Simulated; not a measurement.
The cell is a 14-atom cell of SrBi2O4 (C2/m) from a materials database; cell and atoms were relaxed with r2SCAN+rVV10. Space group C2/m (No. 12), monoclinic; conventional cell a = 19.223 Å, b = 4.328 Å, c = 5.990 Å, β = 93.5°, 17.76 Å³ an atom. Sr has 7 O at 2.49–2.78 Å; Bi has 4 O at 2.04–2.28 Å; Bi has 4 O at 2.01–2.28 Å; O has 3 Bi at 2.17–2.28 Å and 1 Sr at 2.78 Å; O has 1 Bi at 2.01 Å and 3 Sr at 2.49–2.55 Å; O has 1 Bi at 2.04 Å and 3 Sr at 2.51–2.68 Å; O has 3 Bi at 2.14–2.28 Å.

```cif
data_structure
_symmetry_space_group_name_H-M 'P 1'
_symmetry_Int_Tables_number 1
_cell_length_a 9.8521
_cell_length_b 9.8521
_cell_length_c 5.9905
_cell_angle_alpha 93.452
_cell_angle_beta 93.452
_cell_angle_gamma 25.375
_cell_volume 248.70
loop_
_atom_site_label
_atom_site_type_symbol
_atom_site_fract_x
_atom_site_fract_y
_atom_site_fract_z
_atom_site_occupancy
Sr1 Sr 0.76513 0.76513 0.73948 1
Sr2 Sr 0.23487 0.23487 0.26052 1
Bi1 Bi 0.57518 0.57518 0.27420 1
Bi2 Bi 0.42482 0.42482 0.72580 1
Bi3 Bi 0.89899 0.89899 0.18799 1
Bi4 Bi 0.10101 0.10101 0.81201 1
O1 O 0.90857 0.90857 0.82871 1
O2 O 0.09143 0.09143 0.17129 1
O3 O 0.79438 0.79438 0.14992 1
O4 O 0.20562 0.20562 0.85008 1
O5 O 0.67323 0.67323 0.42365 1
O6 O 0.32677 0.32677 0.57635 1
O7 O 0.40570 0.40570 0.07398 1
O8 O 0.59430 0.59430 0.92602 1
```

4 runs of a PAW code on this cell differ in the functional (and in the settings that go with it). Levels are in eV from each run's valence top; v1 is the last filled band, c1 the first empty one.

Run A, mean stress +0.2 GPa (compression positive):

| point | v4 | v3 | v2 | v1 | c1 | c2 |
| --- | --- | --- | --- | --- | --- | --- |
| Γ | -0.74 | -0.64 | -0.37 | -0.02 | 4.33 | 5.11 |
| C | -0.60 | -0.53 | -0.44 | -0.34 | 4.54 | 5.03 |
| Y₂ | -0.74 | -0.70 | -0.23 | -0.19 | 4.41 | 5.38 |

Run B, mean stress +1.1 GPa (compression positive):

| point | v4 | v3 | v2 | v1 | c1 | c2 |
| --- | --- | --- | --- | --- | --- | --- |
| Γ | -0.59 | -0.52 | -0.38 | 0.00 | 3.66 | 4.34 |
| C | -0.51 | -0.46 | -0.39 | -0.30 | 3.85 | 4.34 |
| Y₂ | -0.66 | -0.52 | -0.21 | -0.15 | 3.72 | 4.60 |

Run C, mean stress +4.6 GPa (compression positive):

| point | v4 | v3 | v2 | v1 | c1 | c2 |
| --- | --- | --- | --- | --- | --- | --- |
| Γ | -0.56 | -0.47 | -0.38 | 0.00 | 3.22 | 3.94 |
| C | -0.50 | -0.43 | -0.38 | -0.29 | 3.43 | 3.89 |
| Y₂ | -0.64 | -0.47 | -0.21 | -0.14 | 3.30 | 4.19 |

Run D, mean stress +0.1 GPa (compression positive):

| point | v4 | v3 | v2 | v1 | c1 | c2 |
| --- | --- | --- | --- | --- | --- | --- |
| Γ | -0.76 | -0.65 | -0.37 | -0.02 | 5.04 | 5.83 |
| C | -0.61 | -0.53 | -0.44 | -0.34 | 5.26 | 5.75 |
| Y₂ | -0.76 | -0.71 | -0.24 | -0.19 | 5.12 | 6.11 |

Q: Match the runs to PBE, r2SCAN, HSE06, PBE0.

A: A is HSE06, B is r2SCAN, C is PBE, D is PBE0. In order of the gap: PBE 2.67, r2SCAN 3.11, HSE06 3.73, PBE0 4.42 eV.

No spin polarisation and no zero-point or thermal motion.

Spin-orbit coupling is left out; in compounds of Pb, Bi, Tl or Hg it can lower a gap by up to about 1 eV, split its edges or invert the bands.

The stress of a hybrid is loosely converged in these runs.

The meshes of the hybrids are coarse, so their gaps aren't converged to the digits shown.

Cost: 6 timed runs behind this (inputs of 14 atoms) took 39 s to 4.8 min of wall time each (median 2.6 min), on one NVIDIA H100 GPU, with 2 threads of AMD EPYC 7R13 (Zen 3). Of these: r2SCAN single point, 39 s; PBE band structure, 55 s; r2SCAN+rVV10 relaxation, 2.9 min; PBE0 single point, 4.5 min; HSE06 single point, 4.8 min. The times give a sense of scale, and aren't a controlled comparison. The hosts were shared, so the times are rough. The program was a development build.
